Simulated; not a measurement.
Relaxed (010) slab cut from ZrSi$_{2}$ (space group Cmcm (No. 63)); the slab's formula is Zr2Si3, its outer planes Zr (top) and Zr (bottom):

```xyz
10
Lattice="3.6791 0.0000 0.0000 0.0000 3.7052 0.0000 0.0000 0.0000 25.5094" Properties=species:S:1:pos:R:3 pbc="T T T"
Zr    2.7593    1.8526    7.6986
Si    0.9198    0.0000    8.0062
Si    2.7593    0.0000    9.7615
Zr    0.9198    1.8526   10.6123
Si    0.9198    0.0000   12.7708
Si    2.7593    1.8526   12.7386
Zr    2.7593    0.0000   14.8970
Si    0.9198    1.8526   15.7478
Si    2.7593    1.8526   17.5032
Zr    0.9198    0.0000   17.8108
```

Method: DFT PBE, scalar-relativistic, plane waves, PAW. Plane waves to 420 eV, a k mesh through Γ of 9×9×1 on the computed 10-atom cell and Gaussian smearing (0.10 eV); no spin polarisation. A dipole correction removes the field between periodic images along c.

The potential is the smooth part; its values at the atoms depend on the PAW datasets.

**Question.** How does the plane-averaged electrostatic potential energy of an electron run along c, counted from the Fermi level?

**Answer.**
```csv
z (Å),V (eV)
2.83,3.32
3.12,3.31
3.40,3.31
3.68,3.31
3.97,3.31
4.25,3.30
4.53,3.28
4.82,3.25
5.10,3.20
5.39,3.10
5.67,2.92
5.95,2.59
6.24,1.96
6.52,0.77
6.80,-1.58
7.09,-6.20
7.37,-12.65
7.65,-17.95
7.94,-18.74
8.22,-14.55
8.50,-8.01
8.79,-3.38
9.07,-2.94
9.35,-5.77
9.64,-9.20
9.92,-12.14
10.20,-13.98
10.49,-13.58
10.77,-11.45
11.05,-7.42
11.34,-2.98
11.62,-0.90
11.90,-2.09
12.19,-7.26
12.47,-13.40
12.75,-15.98
13.04,-13.40
13.32,-7.26
13.60,-2.09
13.89,-0.90
14.17,-2.98
14.46,-7.42
14.74,-11.45
15.02,-13.58
15.31,-13.98
15.59,-12.14
15.87,-9.20
16.16,-5.77
16.44,-2.94
16.72,-3.39
17.01,-8.01
17.29,-14.55
17.57,-18.74
17.86,-17.95
18.14,-12.65
18.42,-6.21
18.71,-1.58
18.99,0.77
19.27,1.96
19.56,2.59
19.84,2.92
20.12,3.10
20.41,3.20
20.69,3.25
20.97,3.28
21.26,3.29
21.54,3.30
21.82,3.31
22.11,3.31
22.39,3.31
22.67,3.31
```

The vacuum level lies 3.31 eV above the Fermi level.

Cost: 1 run of about 9.9 core-minutes, on Intel Xeon Processor @ 2.50GHz (Skylake/Cascade Lake) (shared hosts).